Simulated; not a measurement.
# AlGaP2: equation of state with PBEsol

The system is AlGaP2.

```
Ga P Al
1.0
     3.86549    0.00000    0.00000
     0.00000    3.86549    0.00000
     0.00000    0.00000    5.45561
Ga P Al
1 2 1
Direct
  0.00000 0.00000 0.00000
  0.50000 0.00000 0.74961
  0.00000 0.50000 0.25039
  0.50000 0.50000 0.50000
```

The cell comes from a database or a generator and needn't be the stable form of this composition.

- Program: an electronic-structure code
- Task: equation of state
- Functional: PBEsol
- Potentials or basis: built-in PAW
- Cutoff: 420 eV
- Density cutoff: 1680 eV
- k mesh: 7 × 7 × 5
- Occupations: fermi-dirac, width 0.05 eV
- Spin: no spin polarisation

| Property | Result |
| --- | --- |
| Equilibrium volume | 20.30 Å³/atom |
| Bulk modulus at fixed shape and positions | 86 GPa |
| Pressure derivative of the bulk modulus | 4.3 |

Energy against volume, from the lowest point:
| volume (Å³/atom) | energy (meV/atom) |
| --- | --- |
| 19.157 | 19.08 |
| 19.564 | 7.57 |
| 19.972 | 1.39 |
| 20.379 | 0.00 |
| 20.787 | 2.91 |
| 21.195 | 9.69 |
| 21.602 | 19.94 |

All runs of the series together: 2.2 min on 2 threads of Intel(R) Xeon(R) Processor @ 2.50GHz (Skylake/Cascade Lake), on a shared host.

Caveat: the cell was scaled at fixed shape and fractional positions, which overstates the stiffness of a crystal with free parameters, most of all of layers and chains.
